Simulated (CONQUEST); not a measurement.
The system is NiO2.

```
Ni O
1.0
     2.79878    0.00000    0.00000
     0.00000    4.61827    0.00000
     0.00000    0.00000    4.84763
Ni O
2 4
Direct
  0.00000 0.50000 0.00000
  0.50000 0.50000 0.50000
  0.00000 0.29396 0.66667
  0.50000 0.29396 0.16667
  0.00000 0.70604 0.33333
  0.50000 0.70604 0.83333
```

The cell comes from a database or a generator and needn't be the stable form of this composition.

- Program: CONQUEST 1.3
- Task: single point
- Functional: PBE
- Potentials or basis: PseudoDojo NC PBE, DZP, grid cutoff 150 Ha
- k mesh: 9 × 6 × 6
- Occupations: fermi-dirac, width 0.05 eV
- Spin: collinear spin, ferromagnetic start
- Starting moments: [1.0, 1.0, 0.0, 0.0, 0.0, 0.0] μB

On this cell: pressure 6.4 GPa; largest force 0.369 eV/Å; net moment 0.00 μB per cell; band gap on the k mesh 0.90 eV.

The same run follows on a disturbed copy (atoms moved at random, drawn with an rms of 0.05 Å):

```
Ni O
1.0
     2.79878    0.00000    0.00000
     0.00000    4.61827    0.00000
     0.00000    0.00000    4.84763
Ni O
2 4
Direct
  0.01507 0.49286 0.01026
  0.51507 0.49286 0.51026
  0.01458 0.29194 0.66355
  0.51458 0.29194 0.16355
  0.49158 0.71194 0.84081
  0.99158 0.71194 0.34081
```

**Question.** What does the disturbed cell give?

**Answer.** The energy moves by +24.8 meV/atom; pressure 4.9 GPa; largest force 1.761 eV/Å; net moment 0.00 μB per cell; band gap on the k mesh 0.81 eV.

Forces on the atoms (eV/Å):
```
Ni  -0.711  1.312 -0.936
Ni  -0.711  1.312 -0.936
O   -0.027 -0.782  0.882
O   -0.027 -0.782  0.882
O    0.726 -0.527  0.069
O    0.726 -0.527  0.069
```

Stress tensor (GPa, compression positive):
```
 8.18  3.72 -1.11
 3.72  1.88 -3.55
-1.11 -3.55  4.71
```

Caveats: the box holds several primitive cells, so bands are folded and the points are those of the box's own zone; an odd mesh through Γ misses points on the zone boundary, where band edges often lie; the basis of atomic orbitals isn't converged, which shifts pressures, moduli and gaps.

Cost: of two timed runs behind this (PBE single point), the shorter took 6.9 min of wall time and the longer 7.7 min, on one thread of AMD EPYC 7B13 (Zen 3). Launch command: `OMP_NUM_THREADS=1 Conquest`. The hosts were shared with other jobs.
